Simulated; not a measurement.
# TiCdO3: one geometry, two states

Aim: solve TiCdO3 (a database structure at a slightly changed volume) from each of its saved states, at one geometry and mesh, and see which is lowest and how they differ.

Program: an electronic-structure code. Level of theory: DFT, r2SCAN, with U_eff = 3.61 eV on Ti d, plane waves, PAW. These are calculated values, not measurements.

## 1. The structure

The structure is cubic, space group Pm-3m (No. 221). The conventional cell has a = 3.753 Å, b = 3.753 Å, c = 3.753 Å, α = 90.00°, β = 90.00°, γ = 90.00°. Around Cd (site symmetry m-3m) lie 6 O at 1.88 Å. Ti (site symmetry m-3m) is surrounded by 12 O at 2.65 Å. Around O (site symmetry 4/mmm) lie 2 Cd at 1.88 Å and 4 Ti at 2.65 Å.

Symmetry-reduced, conventional setting; the input below types the cell that was run:

```cif
data_structure
_symmetry_space_group_name_H-M 'Pm-3m'
_symmetry_Int_Tables_number 221
_cell_length_a 3.7528
_cell_length_b 3.7528
_cell_length_c 3.7528
_cell_angle_alpha 90.000
_cell_angle_beta 90.000
_cell_angle_gamma 90.000
_cell_volume 52.85
loop_
_atom_site_label
_atom_site_type_symbol
_atom_site_symmetry_multiplicity
_atom_site_Wyckoff_symbol
_atom_site_fract_x
_atom_site_fract_y
_atom_site_fract_z
_atom_site_occupancy
Cd1 Cd 1 a 0.00000 0.00000 0.00000 1
Ti1 Ti 1 b 0.50000 0.50000 0.50000 1
O1 O 3 d 0.00000 0.00000 0.50000 1
```

The states: A, Ti3 down, Ti4 up (collinear spin); B, Ti3 up, Ti4 up (collinear spin). Each run reads its own saved solution as saved_state.

## 2. State A: the run

Contents of input.yaml:

```yaml
crystal:
  lattice:
    - [3.75281789, 3.75281789, 0.0]
    - [0.0, 3.75281789, 3.75281789]
    - [3.75281789, 0.0, 3.75281789]
  atoms:
    - { symbol: Cd, position: [0.0, 0.0, 0.0] }
    - { symbol: Cd, position: [0.5, 0.5, 0.5] }
    - { symbol: Ti, position: [0.25, 0.25, 0.25] }
    - { symbol: Ti, position: [0.75, 0.75, 0.75] }
    - { symbol: O, position: [0.25, 0.75, 0.75] }
    - { symbol: O, position: [0.75, 0.25, 0.25] }
    - { symbol: O, position: [0.25, 0.75, 0.25] }
    - { symbol: O, position: [0.75, 0.25, 0.75] }
    - { symbol: O, position: [0.25, 0.25, 0.75] }
    - { symbol: O, position: [0.75, 0.75, 0.25] }
  symmetry: { detect: false, time_reversal: true }
kpoints:
  mp_grid: { grid: [6, 6, 6], shift: [0, 0, 0] }
  band_path:
    path:
      - [0.0, 0.0, 0.0]
      - [0.5, 0.5, 0.0]
      - [1.0, 0.5, 0.5]
      - [0.0, 0.0, 0.0]
      - [1.0, 1.0, 1.0]
      - [0.5, 0.5, 0.0]
      - [1.0, 1.0, 1.0]
      - [1.0, 0.5, 0.5]
    npoints: 8
magnetization:
  spin_polarized: true
scf:
  occupations: { method: fermi_dirac }
  lower_state_search: "off"
  max_iter: 200
hamiltonian:
  pseudopotentials: { kind: paw }
  xc: r2scan
  hubbard:
    projectors: all-electron-ortho-atomic
    sites: [{ species: Ti, l: d, u_eff: 3.61 }]
basis:
  ecutwfc: 500
  fft_grid_basis: typed
output:
  forces: true
  stress: true
  eigenvalues: true
  bader: true
  populations: true
  elf: true
  write_potential: true
  volumetric_format: npy
  dos:
    e_range: [-12, 8]
    de: 0.05
    projected: { site_lists: { Cd: [Cd], O: [O], Ti: [Ti] } }
checkpoint:
  read: saved_state
```

Log, cut to the lines that bear on the results:

```text
Warning: RAYON_NUM_THREADS=2 ignored (pool sized by the plan → 2); use --threads N
Cd: projections on atomic orbitals take those of the free atom [Ar 3d10] 4s2 4p6 4d10 5s2, of charge +0.00 (hamiltonian.pseudopotentials.projection_atoms); the dataset's partial waves leave at most 1.3e-5 of an orbital's norm unspanned inside its sphere
Ti: projections on atomic orbitals take those of the free atom [Ne] 3s2 3p6 3d2 4s2, of charge +0.00 (hamiltonian.pseudopotentials.projection_atoms); the dataset's partial waves leave at most 4.1e-7 of an orbital's norm unspanned inside its sphere
O: projections on atomic orbitals take those of the free atom [He] 2s2 2p4, of charge +0.00 (hamiltonian.pseudopotentials.projection_atoms); the dataset's partial waves leave at most 1.9e-8 of an orbital's norm unspanned inside its sphere
band count auto-derived: 62 (N_el = 100.0; filled up to band 50; 60 by the electrons, moments and atoms)
[...]
Pseudopotentials: kind: paw
Pseudopotential: Cd, paw, valence charge 20, recommended cutoff 500 eV (meta_gga), Cd.paw
Pseudopotential: Ti, paw, valence charge 12, recommended cutoff 500 eV (meta_gga), Ti.paw
Pseudopotential: O, paw, valence charge 6, recommended cutoff 500 eV (meta_gga), O.paw
Functional definition: r2SCAN
[...]
Crystal: 10 atoms, lattice volume = 105.707 Å³
Basis set: ecut = 500 eV, 2733 PW (Γ), exchange–correlation on 160×160×160 points (64 copies of the dense FFT grid, shifted against one another)
[...]
  atom   4  Ti     0.00000001     0.00000000    -0.00000001
  atom   5  O     -0.00000001    -0.00000000    -0.00000008
  atom   6  O     -0.00000000     0.00000000     0.00000010
  atom   7  O      0.00000011    -0.00000001     0.00000000
  atom   8  O     -0.00000010    -0.00000000    -0.00000000
[...]
--- Stress (GPa, compression-positive) ---
       47.567165      -0.000222      -0.000045
       -0.000223      47.567155      -0.000081
       -0.000066      -0.000091      47.566698
  P = ⅓ Tr σ = 47.5670 GPa (475.670 kbar)
--- Band table (eV; the first three rows and the last of 224) ---
[...]
Occupation matrices written to <dir>
--- Löwdin populations: 10 sites ---
  site symbol       q [e]    m [muB]
     0     Cd     17.9783    -0.0000
     1     Cd     17.9783    -0.0000
     2     Ti     10.6886    -1.8607
     3     Ti     10.6886     1.8606
     4      O      7.0182     0.0000
     5      O      7.0182     0.0000
     6      O      7.0182    -0.0000
     7      O      7.0182    -0.0000
     8      O      7.0182     0.0000
     9      O      7.0182    -0.0000
  spilling = 0.005570 (of n_electrons = 100.000000)
--- Bader charges: 10 sites ---
  site symbol  charge [e]  shift [e]    m [muB]
     0     Cd      1.7509     0.0182     0.0000
     1     Cd      1.7509     0.0182     0.0000
     2     Ti      1.7369     0.0018    -1.7605
     3     Ti      1.7371     0.0018     1.7604
     4      O     -1.1626     0.0067     0.0000
     5      O     -1.1626     0.0067     0.0000
     6      O     -1.1626     0.0067     0.0000
     7      O     -1.1626     0.0067     0.0000
     8      O     -1.1626     0.0067     0.0000
     9      O     -1.1626     0.0067     0.0000
  estimated error of the sums over rays = 3.9e-4 e
```

Wall time 4.4 min (2 threads of an Arm CPU, shared host); peak memory 1.9 GiB.

## 3. What state A looks like

States per cell by energy window, from dos.tsv and pdos.tsv (tetrahedra; eV from the Fermi level):

| from | to | total | up | down | Cd d | O p | Ti d |
| --- | --- | --- | --- | --- | --- | --- | --- |
| -8.0 | -7.0 | 1.30 | 0.65 | 0.65 | 0.45 | 0.66 | 0.01 |
| -7.0 | -6.0 | 1.27 | 0.64 | 0.64 | 0.20 | 0.90 | 0.01 |
| -6.0 | -5.0 | 2.32 | 1.16 | 1.16 | 0.13 | 1.99 | 0.04 |
| -5.0 | -4.0 | 2.98 | 1.49 | 1.49 | 0.41 | 2.11 | 0.06 |
| -4.0 | -3.0 | 9.18 | 4.60 | 4.60 | 1.08 | 6.64 | 0.98 |
| -3.0 | -2.0 | 9.21 | 4.60 | 4.60 | 0.66 | 7.77 | 0.46 |
| -2.0 | -1.0 | 5.71 | 2.85 | 2.85 | 0.37 | 4.82 | 0.39 |
| -1.0 | 0.0 | 4.78 | 2.39 | 2.39 | 0.31 | 1.80 | 2.50 |
| 0.0 | 1.0 | 1.75 | 0.88 | 0.88 | 0.37 | 1.10 | 0.18 |
| 1.0 | 2.0 | 1.40 | 0.70 | 0.70 | 0.37 | 0.97 | 0.00 |
| 2.0 | 3.0 | 0.84 | 0.42 | 0.42 | 0.23 | 0.59 | 0.00 |
| 3.0 | 4.0 | 2.25 | 1.13 | 1.12 | 0.00 | 0.06 | 2.09 |
| 4.0 | 5.0 | 7.43 | 3.71 | 3.71 | 0.00 | 0.36 | 6.68 |

By element, from the tables in the log (a charge is positive for electrons lost): Löwdin charges also hold the electrons that the projection spills.

| element | atoms | Bader charge (e) | Bader volume (Å³) | Löwdin charge (e) | Bader moment, size (μB) |
| --- | --- | --- | --- | --- | --- |
| Cd | 2 | +1.75 | 8.4 | +2.02 | 0.00 |
| Ti | 2 | +1.74 | 11.6 | +1.31 | 1.76 |
| O | 6 | -1.16 | 10.9 | -1.02 | 0.00 |

Löwdin charges rest on a small set of atomic orbitals that misses 0.6 % of the electrons, so they need not add up to the cell's charge and can differ from Bader's even in sign.

Eigenvalues of the corrected shells' occupation matrices:

| atom | shell | spin | eigenvalues |
| --- | --- | --- | --- |
| Ti3 | d | up | 0.04 0.04 0.05 0.05 0.05 |
| Ti3 | d | down | 0.06 0.06 0.06 0.95 0.95 |
| Ti4 | d | up | 0.06 0.06 0.06 0.95 0.95 |
| Ti4 | d | down | 0.04 0.04 0.05 0.05 0.05 |

The main site moments: Ti3 down, Ti4 up.

## 4. State B: the run

Edit input.yaml of step 2 so:

```diff
@@ -8,4 +8,4 @@
     - { symbol: Cd, position: [0.5, 0.5, 0.5] }
-    - { symbol: Ti, position: [0.25, 0.25, 0.25] }
-    - { symbol: Ti, position: [0.75, 0.75, 0.75] }
+    - { symbol: Ti, position: [0.25, 0.25, 0.25], spin: 3.0 }
+    - { symbol: Ti, position: [0.75, 0.75, 0.75], spin: 3.0 }
     - { symbol: O, position: [0.25, 0.75, 0.75] }
@@ -16,16 +16,4 @@
     - { symbol: O, position: [0.75, 0.75, 0.25] }
-  symmetry: { detect: false, time_reversal: true }
 kpoints:
   mp_grid: { grid: [6, 6, 6], shift: [0, 0, 0] }
-  band_path:
-    path:
-      - [0.0, 0.0, 0.0]
-      - [0.5, 0.5, 0.0]
-      - [1.0, 0.5, 0.5]
-      - [0.0, 0.0, 0.0]
-      - [1.0, 1.0, 1.0]
-      - [0.5, 0.5, 0.0]
-      - [1.0, 1.0, 1.0]
-      - [1.0, 0.5, 0.5]
-    npoints: 8
 magnetization:
```

Log, cut to the lines that bear on the results:

```text
Warning: RAYON_NUM_THREADS=2 ignored (pool sized by the plan → 2); use --threads N
Cd: projections on atomic orbitals take those of the free atom [Ar 3d10] 4s2 4p6 4d10 5s2, of charge +0.00 (hamiltonian.pseudopotentials.projection_atoms); the dataset's partial waves leave at most 1.3e-5 of an orbital's norm unspanned inside its sphere
Ti: projections on atomic orbitals take those of the free atom [Ne] 3s2 3p6 3d2 4s2, of charge +0.00 (hamiltonian.pseudopotentials.projection_atoms); the dataset's partial waves leave at most 4.1e-7 of an orbital's norm unspanned inside its sphere
O: projections on atomic orbitals take those of the free atom [He] 2s2 2p4, of charge +0.00 (hamiltonian.pseudopotentials.projection_atoms); the dataset's partial waves leave at most 1.9e-8 of an orbital's norm unspanned inside its sphere
[...]
[... 1 set-up line as earlier in the session ...]
[...]
Occupation matrices written to <dir>
--- Löwdin populations: 10 sites ---
  site symbol       q [e]    m [muB]
     0     Cd     17.9797    -0.0026
     1     Cd     17.9797    -0.0026
     2     Ti     10.6862     1.8612
     3     Ti     10.6862     1.8612
     4      O      7.0186    -0.0168
     5      O      7.0186    -0.0168
     6      O      7.0186    -0.0168
     7      O      7.0186    -0.0168
     8      O      7.0186    -0.0168
     9      O      7.0186    -0.0168
  spilling = 0.005565 (of n_electrons = 100.000000)
--- Bader charges: 10 sites ---
  site symbol  charge [e]  shift [e]    m [muB]
     0     Cd      1.7496     0.0182    -0.0032
     1     Cd      1.7496     0.0182    -0.0032
     2     Ti      1.7392     0.0018     1.7605
     3     Ti      1.7394     0.0018     1.7604
     4      O     -1.1630     0.0067     0.0200
     5      O     -1.1630     0.0067     0.0200
     6      O     -1.1630     0.0067     0.0200
     7      O     -1.1630     0.0067     0.0200
     8      O     -1.1629     0.0067     0.0200
     9      O     -1.1630     0.0067     0.0200
  estimated error of the sums over rays = 3.4e-4 e
```

Wall time 63 s (2 threads of an Arm CPU, shared host); peak memory 0.92 GiB.

## 5. What state B looks like

States per cell by energy window, from dos.tsv and pdos.tsv (tetrahedra; eV from the Fermi level):

| from | to | total | up | down | Cd d | O p | Ti d |
| --- | --- | --- | --- | --- | --- | --- | --- |
| -8.0 | -7.0 | 1.30 | 0.65 | 0.65 | 0.45 | 0.66 | 0.01 |
| -7.0 | -6.0 | 1.28 | 0.64 | 0.64 | 0.20 | 0.91 | 0.01 |
| -6.0 | -5.0 | 2.31 | 1.16 | 1.15 | 0.13 | 1.98 | 0.04 |
| -5.0 | -4.0 | 3.68 | 2.25 | 1.43 | 0.50 | 2.47 | 0.27 |
| -4.0 | -3.0 | 8.45 | 3.99 | 4.46 | 1.03 | 6.34 | 0.61 |
| -3.0 | -2.0 | 9.58 | 4.91 | 4.68 | 0.65 | 7.99 | 0.63 |
| -2.0 | -1.0 | 5.50 | 2.62 | 2.88 | 0.34 | 4.52 | 0.52 |
| -1.0 | 0.0 | 4.68 | 4.07 | 0.61 | 0.32 | 1.80 | 2.39 |
| 0.0 | 1.0 | 1.73 | 0.97 | 0.76 | 0.38 | 1.10 | 0.14 |
| 1.0 | 2.0 | 1.40 | 0.70 | 0.70 | 0.38 | 0.97 | 0.00 |
| 2.0 | 3.0 | 0.83 | 0.42 | 0.41 | 0.23 | 0.58 | 0.00 |
| 3.0 | 4.0 | 2.48 | 2.48 | 0.00 | 0.00 | 0.07 | 2.26 |
| 4.0 | 5.0 | 7.57 | 3.68 | 3.88 | 0.00 | 0.37 | 6.85 |

Gathered by element (positive charge: electrons given up): Löwdin charges also hold the electrons that the projection spills.

| element | atoms | Bader charge (e) | Bader volume (Å³) | Löwdin charge (e) | Bader moment, size (μB) |
| --- | --- | --- | --- | --- | --- |
| Cd | 2 | +1.75 | 8.4 | +2.02 | 0.00 |
| Ti | 2 | +1.74 | 11.6 | +1.31 | 1.76 |
| O | 6 | -1.16 | 10.9 | -1.02 | 0.02 |

The Löwdin projection spills 0.6 % of the electrons and depends on the orbitals chosen; where it disagrees with Bader's partition, neither is an observable.

Eigenvalues of the corrected shells' occupation matrices:

| atom | shell | spin | eigenvalues |
| --- | --- | --- | --- |
| Ti3 | d | up | 0.06 0.06 0.06 0.94 0.94 |
| Ti3 | d | down | 0.04 0.04 0.05 0.05 0.05 |
| Ti4 | d | up | 0.06 0.06 0.06 0.94 0.94 |
| Ti4 | d | down | 0.04 0.04 0.05 0.05 0.05 |

The main site moments: Ti3 up, Ti4 up.

## 6. Results

| state | free energy (meV/atom) | largest site moment (μB) | size of the net moment (μB/cell) | gap (eV) | pressure (GPa) | largest force (eV/Å) | SCF cycles |
| --- | --- | --- | --- | --- | --- | --- | --- |
| A | 0.0 | 1.62 | 0.00 | metal | 47.6 | 0.00 | 10 |
| B | 2.3 | 1.62 | 3.63 | metal | 47.8 | 0.00 | 14 |

What this shows: State A wins by 2.3 meV per atom over B. Every run converged, so convergence alone does not show that a state is the lowest.

Limits of this run: atoms or cell far from equilibrium.
